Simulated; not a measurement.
Input and command of a calculation (plane waves; scalar-relativistic PAW potentials unless the input names others):

```yaml
crystal:
  lattice:
    - [3.4528964106, -3.2838942472, 0.1086264868]
    - [3.4528964106, 3.2838942472, 0.1086264868]
    - [-0.6344222346, 0.0, 4.3457004485]
  atoms:
    - { symbol: H, position: [0.2480040534, 0.2480040534, 0.5165458172] }
    - { symbol: H, position: [0.7519959466, 0.7519959466, 0.4834541828] }
    - { symbol: H, position: [0.2182310373, 0.4916006787, 0.2233147975] }
    - { symbol: H, position: [0.5083993213, 0.7817689627, 0.7766852025] }
    - { symbol: H, position: [0.7817689627, 0.5083993213, 0.7766852025] }
    - { symbol: H, position: [0.4916006787, 0.2182310373, 0.2233147975] }
    - { symbol: C, position: [0.0789173365, 0.0789173365, 0.0795868113] }
    - { symbol: C, position: [0.9210826635, 0.9210826635, 0.9204131887] }
    - { symbol: C, position: [0.2681897885, 0.2681897885, 0.2694546044] }
    - { symbol: C, position: [0.7318102115, 0.7318102115, 0.7305453956] }
basis:
  ecutwfc: 420
kpoints:
  mp_grid: { grid: [6, 6, 6] }
hamiltonian:
  xc: pbe
  dispersion: d3bj
  pseudopotentials: { kind: nc }
scf:
  occupations: { method: gaussian, width: 0.02 }
  max_iter: 100
output:
  forces: true
  eigenvalues: true
  stress: true
relax:
  adjacent_minimum: "off"
  f_tol: 0.01
  max_steps: 30
  cell: { stress_tol: 0.1, fix: [volume] }
magnetization:
  spin_polarized: true
  spin_orbit: true
```

```bash
dft run input.yaml --threads 2 --pin off --max-ram 5120MiB --backend cpu --events-out ev --progress --plain --runs-dir out
```

Will this input run?

The program refuses it, because of spin-orbit coupling on scalar files and without noncollinear: true (magnetization: not typed → {"spin_polarized": true, "spin_orbit": true}; hamiltonian.pseudopotentials: not typed → {"kind": "nc"}). Without those keys it is accepted.

Abridged log:
```
Error: 2 input errors — fix all and re-run
  1. inconsistent input (magnetization.spin_orbit, magnetization.noncollinear): true requires noncollinear: true — spin–orbit coupling acts on 2-spinor wavefunctions; set both flags
  2. inconsistent input (magnetization.spin_orbit, hamiltonian.pseudopotentials.kind): true requires a fully-relativistic hamiltonian.pseudopotentials.kind (nc_fr or paw_fr), or kind: all_electron without datasets and paw, which then solves Dirac's equation on LAPW. paw_fr resolves this project's PAW files (source: dft) by j as it reads them
```